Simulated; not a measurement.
# NbPd3: equation of state with PBEsol

NbPd3:

```
CELL_PARAMETERS angstrom
-1.93500 1.93500 3.98000
1.93500 -1.93500 3.98000
1.93500 1.93500 -3.98000
ATOMIC_POSITIONS crystal
Pd 0.50000 0.50000 0.00000
Pd 0.25000 0.75000 0.50000
Pd 0.75000 0.25000 0.50000
Nb 0.00000 0.00000 0.00000
```

```json
{
 "Program": "unnamed code",
 "Task": "equation of state",
 "Functional": "PBEsol",
 "Potentials or basis": "built-in PAW",
 "Cutoff": "420 eV",
 "Density cutoff": "1680 eV",
 "k mesh": "10 × 10 × 10",
 "Occupations": "fermi-dirac, width 0.05 eV",
 "Spin": "no spin polarisation"
}
```

| Item | Value |
| --- | --- |
| Equilibrium volume | 14.97 Å³/atom |
| Bulk modulus at fixed shape and positions | 227 GPa |
| Pressure derivative of the bulk modulus | 5.0 |

Energy against volume, from the lowest point:
```tsv
volume (Å³/atom)	energy (meV/atom)
14.008	49.81
14.306	22.63
14.604	6.43
14.902	0.00
15.200	2.24
15.498	12.17
15.796	28.92
```

All runs of the series together: 47 s on 2 threads of Arm Neoverse V1, on a shared host.

Caveat: the cell was scaled at fixed shape and fractional positions, which overstates the stiffness of a crystal with free parameters, most of all of layers and chains.
